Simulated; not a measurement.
A crystal relaxed with r2SCAN has space group P-4m2 (No. 115) and a = 4.150 Å, c = 5.957 Å.

```csv
atom,site,x,y,z
Xx,1c,0.5000,0.5000,0.5000
Cd,1a,0.0000,0.0000,0.0000
Se,2g,0.0000,0.5000,0.7262
```

r2SCAN gives a direct gap of 1.30 eV at Γ. HSE06 gives a direct gap of 1.81 eV at Γ. Meshes: r2SCAN 6×6×4, HSE06 4×4×4. r2SCAN's ε∞ is 6.5 along x and y, 6.6 along z.

Q: Which element is Xx?
A. Mg
B. Hg
C. Zn

A: C. Xx is Zn: ZnCdSe2 (P-4m2) from a database structure. Zn has 4 Se at 2.47 Å; Cd has 4 Se at 2.64 Å; Se has 2 Zn at 2.47 Å and 2 Cd at 2.64 Å.

The values are computed, spin-unpolarised, and not measurements.

The runs are scalar-relativistic, without spin-orbit coupling.

The meshes of the hybrids are coarse, so their gaps aren't converged to the digits shown.

Cost: 8 timed runs behind this (inputs of 4 atoms) needed 3.2 to 94 s of wall time each (median 19 s), on 2 threads of Intel Xeon 6975P-C (Granite Rapids). The hosts were shared, so the times are rough. The program was a development build.
